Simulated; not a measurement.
Settings compared: WN

Input:

```yaml
crystal:
  lattice:
    - [0.0, 2.053369, 2.053369]
    - [2.053369, 0.0, 2.053369]
    - [2.053369, 2.053369, 0.0]
  atoms:
    - { symbol: "N", position: [0.5, 0.5, 0.5] }
    - { symbol: W, position: [0.0, 0.0, 0.0] }
  symmetry: { tolerance: 0.0003 }
kpoints:
  mp_grid: { grid: [7, 7, 7], shift: [0, 0, 0] }
magnetization:
  spin_polarized: false
scf:
  occupations: { method: fermi_dirac }
hamiltonian:
  pseudopotentials: { kind: paw }
  xc: pbe
basis:
  ecutwfc: 420
output:
  forces: true
  stress: true
  eigenvalues: true
```

The command:

```bash
dft run input.yaml --threads 1 --pin off --max-ram 2560MiB --backend cpu --events-out ev --progress --plain --runs-dir out
```

Origin of the cell: a database entry, scaled a little.

The smearing width isn't typed, so it takes its default of 0.1 eV.

Output of this run (shortened):

```
SCF iter   1: F=—  HF=-10767.394698 eV  Δρ=5.43e-3  dr2=4.45e-3
SCF iter   2: F=—  HF=-10767.394370 eV  Δρ=2.42e-3  dr2=7.70e-4
SCF iter   3: F=—  HF=-10767.394387 eV  Δρ=3.05e-4  dr2=5.92e-6
SCF iter   4: F=—  HF=-10767.394385 eV  Δρ=5.60e-5  dr2=3.34e-7
SCF iter   5: F=-10767.394385 eV  HF=-10767.394385 eV  Δρ=7.40e-6  dr2=5.27e-9
SCF iter   6: F=-10767.394385 eV  HF=-10767.394385 eV  Δρ=1.03e-6  dr2=1.27e-10
SCF 1 converged in 6 iterations: F = -10767.394385 eV  dr2 = 1.27e-10
SCF converged after 6 iterations
Free energy (F): -10767.394385 eV
Harris-Foulkes:  -10767.394385 eV  (|F-HF|=9.46e-11)
Internal energy: -10767.365745 eV  (E = F + TS)
E sigma→0 (E₀):  -10767.380065 eV
Entropy (-TS):   -0.028640 eV (-14.320 meV/atom)
Fermi energy:    27.583064 eV
--- Per-component energies (eV) ---
  E_band       = 34.662368
  E_kinetic    = 601.754584
  E_local      = -551.917523  (includes V_loc(G=0)·N_el)
  E_nonlocal   = 47.901471
  E_hartree    = 202.866004
  E_xc         = -332.368078
  E_vxc        = -322.412668  (∫ρ·V_xc dr)
  E_paw        = -8691.723003  (= ΣΔE_a)
  E_vpaw       = -146.395865  (= ΣTr[D̂ρ^β])
  E_aug_tail   = 0.000060  (compensation charges beyond the density's cutoff)
  E_ewald      = -2043.879261
  E_smearing   = -0.028640  (= −TS)
  Σ components = -10767.394385   (vs F -10767.394385, Δ=0.00e0)
--- Forces (eV/Å), atoms counted from 1 ---
  atom   1  N      0.000000    -0.000000    -0.000000
  atom   2  W     -0.000000     0.000000    -0.000000
  max |Σ_I F_I| component: 0.0 eV/Å
--- Stress (GPa, compression-positive) ---
       91.282572       0.000000       0.000000
        0.000000      91.282572       0.000000
       -0.000000       0.000000      91.282572
  P = ⅓ Tr σ = 91.2826 GPa (912.826 kbar)
```

The same input was run again with these changes:

1. `kpoints.mp_grid.grid` [7, 7, 7] → [2, 2, 2]; typed moments: none
2. `basis.ecutrho_ratio` default → 8; `scf.initial_density.chi_scale` default → 0.3; `kpoints.mp_grid.grid` [7, 7, 7] → [10, 10, 10]
3. `scf.occupations.width` default → 0.01
4. `basis.ecutwfc` 420 → "400 K"; `scf.max_iter` default → 75

```tsv
run	end	SCF iterations	P (GPa)	max force component (eV/Å)	gap on mesh (eV)	moment (μB)	ΔE(σ→0) (meV/atom)
base	converged	6	91.28	0.000	–	–	0
1	converged	7	120.18	0.000	–	–	800.15
2	converged	6	91.66	0.000	–	–	12.51
3	converged	6	91.06	0.000	–	–	1.85
4	input refused	0	–	–	–	–	–
```

Energies are compared only where functional, datasets, charge and starting cell are the same.

Not properties of the system: run 1 (too coarse or loose: `kpoints.mp_grid.grid` = [2, 2, 2]).

Caveats of the base run: no moments, though an odd count or open d shells may carry them; no spin-orbit coupling, though heavy elements are present; the k mesh is coarse if the cell is a metal.

Time and hardware: 4 of the runs behind this (inputs of 2 atoms) took 0.28 to 0.48 s of wall time each, on one thread of AMD EPYC 9R45 (Zen 5). The hosts were shared, so the times are rough. The program was a development build.
